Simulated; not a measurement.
# In on a Ga site in GaN

Computed with a plane-wave PAW code (scalar-relativistic, PAW set soft_2): PBE, no spin polarisation, 420 eV cutoff, k-mesh 2×2×2 shifted by half a step.

The relaxed host crystal (Kohn–Sham gap 1.71 eV):

```cif
data_structure
_symmetry_space_group_name_H-M 'P 1'
_symmetry_Int_Tables_number 1
_cell_length_a 3.2184
_cell_length_b 3.2184
_cell_length_c 5.2431
_cell_angle_alpha 90.000
_cell_angle_beta 90.000
_cell_angle_gamma 120.000
_cell_volume 47.03
loop_
_atom_site_label
_atom_site_type_symbol
_atom_site_fract_x
_atom_site_fract_y
_atom_site_fract_z
_atom_site_occupancy
Ga1 Ga 0.66667 0.33333 0.49913 1
Ga2 Ga 0.33333 0.66667 0.99913 1
N1 N 0.66667 0.33333 0.87587 1
N2 N 0.33333 0.66667 0.37587 1
```

Supercell of 36 atoms, rows of the matrix [[2,1,1],[-1,1,1],[-1,-2,1]] times the cell vectors; In on a Ga site at (0.667, 0.333, 0.499) in fractions of the cell above. Atoms are relaxed at the host's cell.

Distances from the In atom (Å), by shell of the perfect crystal:

| shell | perfect crystal | relaxed, charge 0 |
| --- | --- | --- |
| 4 N | 1.97 | 2.12 |
| 12 Ga | 3.22 | 3.25 (3.24 to 3.26) |
| 1 N | 3.27 | 3.27 |

```json
{"charge": "0", "gap of the cell on the mesh (eV)": "3.00", "carriers": "none in the bands"}
```

On this mesh the host's own supercell has a gap of 3.09 eV.

Formation energy of the neutral defect: 1.57 eV, taking atoms from and to the elements' standard states (no corrections for gases), so it belongs to those chemical potentials alone.

Caveats: semilocal functionals make gaps too small, which shifts levels too; small supercell, so energies and levels can be off by tenths of an eV; the atoms kept the symmetry of the start, so a distorted state could lie lower.

Indium pushes its four nitrogen neighbours outward, from 1.97 to 2.12 Å, while the surrounding Ga shell moves only from 3.22 to 3.25 Å. The larger In atom thus gets a bond close to that in InN, and most of the misfit is taken up locally, probably by bending the softer bond angles around the neighbouring nitrogen atoms. As In and Ga share a group and the oxidation state +3, the substitution is isovalent, in keeping with the absence of carriers in the neutral cell.

The positive formation energy of 1.57 eV fits the replacement of strong Ga–N bonds by weaker In–N bonds, with a strain cost on top; the calculation doesn't separate the two. The slight drop in the mesh gap, from 3.09 to 3.00 eV, has the direction expected of InGaN, but it doesn't measure the narrowing of the fundamental gap, because the shifted mesh misses the zone centre, where both band edges of GaN lie. Whether In atoms attract one another, which matters for clustering in the alloy, can't be judged from a single substituent.

Timing: 4 of the runs behind this (inputs of 4 to 36 atoms) took 1.8 to 30 s of wall time each, on 8 threads of Arm Neoverse V1. Of these: PBE single point (36 atoms), 4.1 s; PBE cell relaxation (4 atoms), 6.5 s; PBE relaxation (36 atoms), 30 s. Launch command: `dft run input.yaml --threads 8 --pin off --max-ram 16384MiB --backend cpu --events-out ev --progress --plain --runs-dir out`. Each time covers all that its run computed. The machines were shared, and the program was a development build.
